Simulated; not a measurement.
Level of theory: DFT PBE+D3(BJ), scalar-relativistic, plane waves, PAW. All cells share a 420 eV cutoff and Γ-centred k meshes spaced at most about 0.3 Å⁻¹ (2π included). No spin polarisation.

Each guess is relaxed in cell and atoms at zero pressure, on a coarse mesh first where it starts far from rest and then on a converged one. The steps can't lower the symmetry of the start, but it can rise. Energies are static (0 K, no zero-point motion).

Two unrelaxed guesses for AlP:

A.

Space group R-3m:H (No. 166). a = 3.984 Å, b = 3.984 Å, c = 22.680 Å, α = 90.00°, β = 90.00°, γ = 120.00°
```
atom  site  symmetry       x       y       z
  Al    6c        3m  0.6667  0.3333  0.0833
   P    6c        3m  0.3333  0.6667  0.0833
```

B.

Space group P6_3mc (No. 186). a = 3.620 Å, b = 3.620 Å, c = 15.475 Å, α = 90.00°, β = 90.00°, γ = 120.00°
| atom | site | symmetry | x | y | z |
| --- | --- | --- | --- | --- | --- |
| Al | 2b | 3m. | 0.3333 | 0.6667 | 0.0692 |
| Al | 2b | 3m. | 0.3333 | 0.6667 | 0.2273 |
| P | 2b | 3m. | 0.6667 | 0.3333 | 0.0000 |
| P | 2a | 3m. | 0.0000 | 0.0000 | 0.2964 |

Question: Do they relax into the same structure? If not, which is lower?

Answer: No. B ends lower, by 50 meV/atom. A: R-3m at 26.0 Å³/atom → R-3m at 22.0 Å³/atom; B: P6_3mc at 21.9 Å³/atom → P6_3mc at 18.5 Å³/atom. Counting P atoms around Al (those within 1.25 times the shortest such distance or 1.15 times the sum of covalent radii, 1.27 where that leaves under three; a plus sign parts nearer from farther groups; a slash parts the counts of unlike sites), the end of A has Al 4 and the end of B has Al 4/3+3. End of A. Conventional cell: a = 3.891 Å, c = 20.111 Å. Al is surrounded by 3 P at 2.35 Å, 1 P at 2.53 Å and 3 Al at 2.91 Å; P has 3 Al at 2.35 Å and 1 Al at 2.53 Å. End of B. Conventional cell: a = 3.723 Å, c = 12.351 Å. Al on its first site has 3 P at 2.34 Å, 3 P at 2.85 Å and 1 Al at 2.92 Å; Al on its second site has 4 P at 2.32–2.39 Å and 1 Al at 2.92 Å; P on its first site is surrounded by 4 Al at 2.32–2.34 Å; 1 more site not described.

Ends held by symmetry can be saddle points. Neither end is the lowest form computed: that has the zinc blende type, space group F-43m (No. 216), is reached from a cell as deposited in COD and lies 187 meV/atom below the better end. Some types were kept out of the candidates beforehand, so the set may lack a known form.
